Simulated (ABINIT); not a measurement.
**TiS in ABINIT: convergence with tolvrs**

Input of the first run (tolvrs 0.01); the others differ in this setting and in those tied to it:

File run.abi:

```
pp_dirpath "./"
pseudos "Ti.upf, S.upf"

acell 3.2671707815 3.2671707815 3.21706211 Angstrom
rprim
     1.0000000000     0.0000000000     0.0000000000
    -0.5000000000     0.8660254038     0.0000000000
     0.0000000000     0.0000000000     1.0000000000
ntypat 2
znucl 22 16
natom 2
typat 1 2
xred
     0.6666666667     0.3333333333     0.0000000000
     0.0000000000     0.0000000000     0.5000000000

ecut 42.0

kptopt 1
ngkpt 9 9 8
nshiftk 1
shiftk 0.0 0.0 0.0

ixc 11

nband 13
occopt 7
tsmear 0.05 eV

nstep 100
tolvrs 0.01

iomode 3
prtwf 0
prtden 0
prteig 0
prtebands 0
enunit 2
```

Potentials or basis: PseudoDojo NC SR PBE v0.5 standard.

Run with:

```bash
$ abinit run.abi > log 2>&1
```

The cell comes from a database or a generator and needn't be the stable form of this composition.

Hardware: 1 thread of Arm Neoverse V2, with other jobs on the host.

```csv
tolvrs,"energy less the tightest run, at zero smearing (meV/atom)",pressure (GPa),SCF cycles,CPU time (s),peak memory (GiB)
0.01,0.00,0.05,6,34,0.1
0.001,0.00,0.15,7,39,0.1
0.0001,0.00,0.15,7,40,0.1
1e-05,0.00,0.16,8,43,0.1
1e-06,0.00,0.17,9,47,0.1
1e-08,0.00,0.17,9,46,0.1
1e-10,0.00,0.17,11,56,0.1
1e-13,0.00,0.17,14,68,0.1
```

Against the tightest run, the energy stays within 1 meV/atom from 0.01 on; the pressure stays within 0.1 GPa from 0.001 on. The tightest run that finished is the yardstick and may itself not be fully converged.
